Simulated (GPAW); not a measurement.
# Ta (Im-3m) in GPAW: a series of runs, part 2 of 2

GPAW 26.7.0. The steps go on from the part before.

### Step 4. Relaxation of cell and atoms, PBEsol+D3(BJ)

Contents of run.py:

```python
from ase import Atoms
from ase.calculators.mixing import SumCalculator
from ase.filters import FrechetCellFilter
from ase.io import write
from ase.optimize import BFGS
from dftd3.ase import DFTD3
from gpaw import GPAW, PW, setup_paths

setup_paths.insert(0, '.')

atoms = Atoms(['Ta'],
              cell=[[-1.65128, 1.65128, 1.65128],
                    [1.65128, -1.65128, 1.65128],
                    [1.65128, 1.65128, -1.65128]],
              scaled_positions=[[0.0, 0.0, 0.0]],
              pbc=True)

calc = GPAW(mode=PW(600),
            xc='PBEsol',
            kpts={'size': (11, 11, 11), 'gamma': True},
            occupations={'name': 'fermi-dirac', 'width': 0.05},
            nbands=15,
            convergence={'density': 1e-05, 'forces': 0.0001},
            maxiter=150,
            txt='gpaw.txt')
atoms.calc = SumCalculator([calc, DFTD3(method='pbesol', damping='d3bj')])
opt = BFGS(FrechetCellFilter(atoms), trajectory='relax.traj', logfile='-')
done = opt.run(fmax=0.02, steps=60)
calc.write('gs.gpw')
write('result.traj', atoms)
print('Converged:', done)
print('Cell:', atoms.cell.cellpar().round(4))
print('Volume:', round(atoms.get_volume(), 4))
print(atoms.get_scaled_positions().round(5))
```

Potentials or basis: PAW data sets generated in the run's folder for this functional, pw.

Run with:

```bash
$ gpaw-setup -f PBEsol Ta
$ OMP_NUM_THREADS=1 python run.py
```

gpaw.txt:

```text
__  _  _
 | _ |_)|_||  |
 |__||  | ||/\| - 26.7.0

Input parameters:
  mode=PW(ecut=600.0),
  convergence={'density': 1e-05, 'forces': 0.0001},
  kpts=MonkhorstPack(size=(11, 11, 11), gamma=True),
  maxiter=150,
  nbands=15,
  occupations=Occupations(name='fermi-dirac', width=0.05),
  xc=XC(name='PBEsol')

Diagonalizing LCAO Hamiltonian
Converting LCAO to pw mode

       Ta

Atoms  # Å, Bohr magnetons
|   | symbol |        x |        y |        z |    initial magnetic moments |
|---|--------|----------|----------|----------|-----------------------------|
| 0 |     Ta | 0.000000 | 0.000000 | 0.000000 | ( 0.0000,  0.0000,  0.0000) |

Unit cell  # Å
| periodic |         x |         y |         z |  lengths |     angles |
|----------|-----------|-----------|-----------|----------|------------|
|      yes | -1.651280 |  1.651280 |  1.651280 | 2.860101 | 109.471221 |
|      yes |  1.651280 | -1.651280 |  1.651280 | 2.860101 | 109.471221 |
|      yes |  1.651280 |  1.651280 | -1.651280 | 2.860101 | 109.471221 |
[... 163 lines left out ...]
SCF iterations
|iter     | |      energy | eigst |  dens |force |
|---------|-|-------------|-------|-------|------|
|iter:   1| |  -10.747864 | -0.12 |       |      |
|iter:   2| |  -10.721404 | -3.17 | -1.29 |      |
|iter:   3| |  -10.592532 | -2.05 | -1.32 |      |
|iter:   4| |  -10.596517 | -3.57 | -2.02 |      |
|iter:   5| |  -10.597932c| -4.66 | -2.40 |      |
|iter:   6| |  -10.597935c| -7.09 | -3.97 |      |
|iter:   7| |  -10.597934c| -8.10c| -4.28 |      |
|iter:   8| |  -10.597934c| -9.77c| -5.33c|      |
|iter:   9| |  -10.597934c|-10.45c| -5.88c|-24.30c|

Converged in 9 steps
Energy contributions relative to reference atoms: (reference = -424046.140309)

Energy contributions:
  Kinetic:           5.501230
  Coulomb:          -6.123346
  Zero:             -0.265942
  External:          0.000000
  Xc:               -9.705831
  Entropy:          -0.008091
  Spinorbit:         0.000000
  ----------------------------
  Free energy:     -10.601980
  Extrapolated:    -10.597934
[... 26 lines left out ...]
Stress tensor  # eV/Ang^3
|         x |         y |         z |
|-----------|-----------|-----------|
|  0.025203 | -0.000000 | -0.000000 |
| -0.000000 |  0.025203 | -0.000000 |
| -0.000000 | -0.000000 |  0.025203 |

Forces  # eV/Ang
|        x |        y |        z |
|----------|----------|----------|
| -0.00000 | -0.00000 | -0.00000 |  # Ta   0

Interpolating wave functions to new cell

       Ta

Atoms  # Å, Bohr magnetons
|   | symbol |         x |         y |         z |    initial magnetic moments |
|---|--------|-----------|-----------|-----------|-----------------------------|
| 0 |     Ta | -0.000000 | -0.000000 | -0.000000 | ( 0.0000,  0.0000,  0.0000) |

Unit cell  # Å
| periodic |         x |         y |         z |  lengths |     angles |
|----------|-----------|-----------|-----------|----------|------------|
|      yes | -1.623608 |  1.623608 |  1.623608 | 2.812171 | 109.471221 |
|      yes |  1.623608 | -1.623608 |  1.623608 | 2.812171 | 109.471221 |
|      yes |  1.623608 |  1.623608 | -1.623608 | 2.812171 | 109.471221 |
[... 163 lines left out ...]
SCF iterations
|iter     | |      energy | eigst |  dens |force |
|---------|-|-------------|-------|-------|------|
|iter:   1| |  -10.637466 | -0.63 |       |      |
|iter:   2| |  -10.629065 | -3.89 | -1.67 |      |
|iter:   3| |  -10.589869 | -2.69 | -1.71 |      |
|iter:   4| |  -10.591295 | -4.30 | -2.61 |      |
|iter:   5| |  -10.592039c| -5.60 | -2.93 |      |
|iter:   6| |  -10.592039c| -7.70c| -4.21 |      |
|iter:   7| |  -10.592040c| -9.29c| -4.54 |      |
|iter:   8| |  -10.592040c|-10.93c| -5.97c|      |
|iter:   9| |  -10.592040c|-11.52c| -6.40c|-25.57c|

Converged in 9 steps
Energy contributions relative to reference atoms: (reference = -424046.140309)

Energy contributions:
  Kinetic:          11.437779
  Coulomb:         -11.025937
  Zero:             -0.269894
  External:          0.000000
  Xc:              -10.730906
  Entropy:          -0.006163
  Spinorbit:         0.000000
  ----------------------------
  Free energy:     -10.595121
  Extrapolated:    -10.592040
[... 26 lines left out ...]
Stress tensor  # eV/Ang^3
|         x |         y |         z |
|-----------|-----------|-----------|
| -0.043615 | -0.000000 |  0.000000 |
| -0.000000 | -0.043615 |  0.000000 |
|  0.000000 |  0.000000 | -0.043615 |

Forces  # eV/Ang
|       x |       y |        z |
|---------|---------|----------|
| 0.00000 | 0.00000 | -0.00000 |  # Ta   0

Interpolating wave functions to new cell

       Ta

Atoms  # Å, Bohr magnetons
|   | symbol |         x |        y |         z |    initial magnetic moments |
|---|--------|-----------|----------|-----------|-----------------------------|
| 0 |     Ta | -0.000000 | 0.000000 | -0.000000 | ( 0.0000,  0.0000,  0.0000) |

Unit cell  # Å
| periodic |         x |         y |         z |  lengths |     angles |
|----------|-----------|-----------|-----------|----------|------------|
|      yes | -1.623118 |  1.623118 |  1.623118 | 2.811322 | 109.471221 |
|      yes |  1.623118 | -1.623118 |  1.623118 | 2.811322 | 109.471221 |
|      yes |  1.623118 |  1.623118 | -1.623118 | 2.811322 | 109.471221 |
[... 163 lines left out ...]
SCF iterations
|iter     | |      energy | eigst |  dens |force |
|---------|-|-------------|-------|-------|------|
|iter:   1| |  -10.591382 | -4.09 |       |      |
|iter:   2| |  -10.591378 | -7.37 | -3.41 |      |
|iter:   3| |  -10.591358c| -6.21 | -3.45 |      |
|iter:   4| |  -10.591358c| -7.81c| -4.34 |      |
|iter:   5| |  -10.591358c| -8.42c| -4.68 |      |
|iter:   6| |  -10.591358c| -9.91c| -5.95c|      |
|iter:   7| |  -10.591358c|-10.57c| -6.29c|-25.64c|

Converged in 7 steps
Energy contributions relative to reference atoms: (reference = -424046.140309)

Energy contributions:
  Kinetic:          11.550900
  Coulomb:         -11.119445
  Zero:             -0.269990
  External:          0.000000
  Xc:              -10.749747
  Entropy:          -0.006152
  Spinorbit:         0.000000
  ----------------------------
  Free energy:     -10.594434
  Extrapolated:    -10.591358
[... 26 lines left out ...]
Stress tensor  # eV/Ang^3
|         x |         y |         z |
|-----------|-----------|-----------|
| -0.044992 |  0.000000 |  0.000000 |
|  0.000000 | -0.044992 | -0.000000 |
|  0.000000 | -0.000000 | -0.044992 |

Forces  # eV/Ang
|       x |        y |       z |
|---------|----------|---------|
| 0.00000 | -0.00000 | 0.00000 |  # Ta   0

# Writing to gs.gpw (mode='')
```

stdout:

```text
Step          Energy          fmax
BFGS:    0      -11.325231        1.183008
BFGS:    1      -11.357328        0.020764
BFGS:    2      -11.357341        0.001418
Converged: True
Cell: [  2.8113   2.8113   2.8113 109.4712 109.4712 109.4712]
Volume: 17.1045
[[0. 0. 0.]]
```

What came out:

- Free energy: -11.3604 eV
- Relaxed volume: 17.10 Å³/atom
- Relaxed cell: a = 2.811 Å, b = 2.811 Å, c = 2.811 Å, α = 109.47°, β = 109.47°, γ = 109.47°
- Space group after relaxing (to 0.05 Å): Im-3m (No. 229)
- Energy gained by relaxing: 32.1 meV/atom
- Ionic steps: 3
- Pressure after relaxing: 0.0 GPa
- Band gap on the k mesh: none (metal or under the smearing width)
- Dispersion energy per atom: -0.766 eV

Step by step:
```
step  energy change (eV)  largest force (eV/Å)  pressure (GPa)  volume (Å³)
   1              0.0000                0.0000          -10.52        18.01
   2             -0.0321                0.0000           -0.19        17.12
   3             -0.0321                0.0000            0.01        17.10
```

Final structure:
```yaml
crystal:
  lattice:
    - [-1.62312, 1.62312, 1.62312]
    - [1.62312, -1.62312, 1.62312]
    - [1.62312, 1.62312, -1.62312]
  atoms:
    - { symbol: Ta, position: [0.00000, 0.00000, 0.00000] }
```

Caveat: the real-space grid changes only in steps as the cell moves; pairwise dispersion overbinds metals, which lowers pressure and volume. Spin-orbit coupling is left out, which matters for the levels of Ta.

### Step 5. Relaxation of cell and atoms, PBEsol+D3(BJ)+ATM

Changes to run.py since step 4:

```diff
@@ -25,3 +25,3 @@
             txt='gpaw.txt')
-atoms.calc = SumCalculator([calc, DFTD3(method='pbesol', damping='d3bj')])
+atoms.calc = SumCalculator([calc, DFTD3(damping='d3bj', params_tweaks=dict(method='pbesol', atm=True))])
 opt = BFGS(FrechetCellFilter(atoms), trajectory='relax.traj', logfile='-')
```

Run with:

```bash
$ gpaw-setup -f PBEsol Ta
$ OMP_NUM_THREADS=1 python run.py
```

The run converged. Its results:

```yaml
Free_energy: -11.2874 eV
Relaxed_volume: 17.22 Å³/atom
Relaxed_cell: a = 2.817 Å, b = 2.817 Å, c = 2.817 Å, α = 109.47°, β = 109.47°, γ = 109.47°
Space_group_after_relaxing_to_0.05_Å: Im-3m (No. 229)
Energy_gained_by_relaxing: 25.4 meV/atom
Ionic_steps: 2
Pressure_after_relaxing: -0.1 GPa
Band_gap_on_the_k_mesh: none (metal or under the smearing width)
Dispersion_energy_per_atom: -0.689 eV
```

Step by step:
| step | energy change (eV) | largest force (eV/Å) | pressure (GPa) | volume (Å³) |
| --- | --- | --- | --- | --- |
| 1 | 0.0000 | 0.0000 | -9.36 | 18.01 |
| 2 | -0.0254 | 0.0000 | -0.12 | 17.22 |

Final structure:
```yaml
crystal:
  lattice:
    - [-1.62664, 1.62664, 1.62664]
    - [1.62664, -1.62664, 1.62664]
    - [1.62664, 1.62664, -1.62664]
  atoms:
    - { symbol: Ta, position: [0.00000, 0.00000, 0.00000] }
```

Levels at points of the mesh, in eV from the Fermi level:
```tsv
k point	band 3	band 4	band 5	band 6	band 7	band 8	band 9	band 10
(0.00, 0.00, 0.00)	-32.89	-32.89	-8.03	0.73	0.73	0.73	4.12	4.12
```

Caveat: the real-space grid changes only in steps as the cell moves; pairwise dispersion overbinds metals, which lowers pressure and volume. Spin-orbit coupling is left out, which matters for the levels of Ta.

### Step 6. Relaxation of cell and atoms, PBEsol+D4

Changes to run.py since step 5:

```diff
@@ -5,3 +5,3 @@
 from ase.optimize import BFGS
-from dftd3.ase import DFTD3
+from dftd4.ase import DFTD4
 from gpaw import GPAW, PW, setup_paths
@@ -25,3 +25,3 @@
             txt='gpaw.txt')
-atoms.calc = SumCalculator([calc, DFTD3(damping='d3bj', params_tweaks=dict(method='pbesol', atm=True))])
+atoms.calc = SumCalculator([calc, DFTD4(method='pbesol')])
 opt = BFGS(FrechetCellFilter(atoms), trajectory='relax.traj', logfile='-')
```

Potentials or basis: PAW data sets generated in the run's folder for this functional, pw.

Run with:

```bash
$ gpaw-setup -f PBEsol Ta
$ OMP_NUM_THREADS=1 python run.py
```

The run converged. Its results:

| Quantity | Value |
| --- | --- |
| Free energy | -10.7967 eV |
| Relaxed volume | 17.53 Å³/atom |
| Relaxed cell | a = 2.834 Å, b = 2.834 Å, c = 2.834 Å, α = 109.47°, β = 109.47°, γ = 109.47° |
| Space group after relaxing (to 0.05 Å) | Im-3m (No. 229) |
| Energy gained by relaxing | 9.4 meV/atom |
| Ionic steps | 2 |
| Pressure after relaxing | -0.1 GPa |
| Band gap on the k mesh | none (metal or under the smearing width) |
| Dispersion energy per atom | -0.191 eV |

The path:
```csv
step,energy change (eV),largest force (eV/Å),pressure (GPa),volume (Å³)
1,0.0000,0.0000,-5.61,18.01
2,-0.0094,0.0000,-0.13,17.53
```

Final structure:
```
Ta
1.0
    -1.63648    1.63648    1.63648
     1.63648   -1.63648    1.63648
     1.63648    1.63648   -1.63648
Ta
1
Direct
  0.00000 0.00000 0.00000
```

Levels at points of the mesh, in eV from the Fermi level:
```
           k point  band 4  band 5  band 6  band 7  band 8  band 9
(0.00, 0.00, 0.00)  -32.96   -7.97    0.73    0.73    0.73    4.06
```

Caveat: the real-space grid changes only in steps as the cell moves; pairwise dispersion overbinds metals, which lowers pressure and volume.

### Step 7. The runs side by side

```csv
level,gap on the mesh (eV),pressure (GPa),relaxed volume (Å³/atom)
PBEsol,none,-0.1,17.66
PBEsol+D3,none,-0.1,17.19
PBEsol+D3(BJ),none,0.0,17.10
PBEsol+D3(BJ)+ATM,none,-0.1,17.22
PBEsol+D4,none,-0.1,17.53
```

Alike in all rows: task relaxation of cell and atoms; potentials or basis PAW data sets generated in the run's folder for this functional, pw; no spin polarisation; cell relaxed; k mesh 11 × 11 × 11; cutoff (eV) 600; smearing fermi-dirac 0.05 eV.

Caveats: the real-space grid changes only in steps as the cell moves; pairwise dispersion overbinds metals, which lowers pressure and volume (some runs).

Total energies depend on the potentials used, so only differences within one code and one set of settings carry meaning.
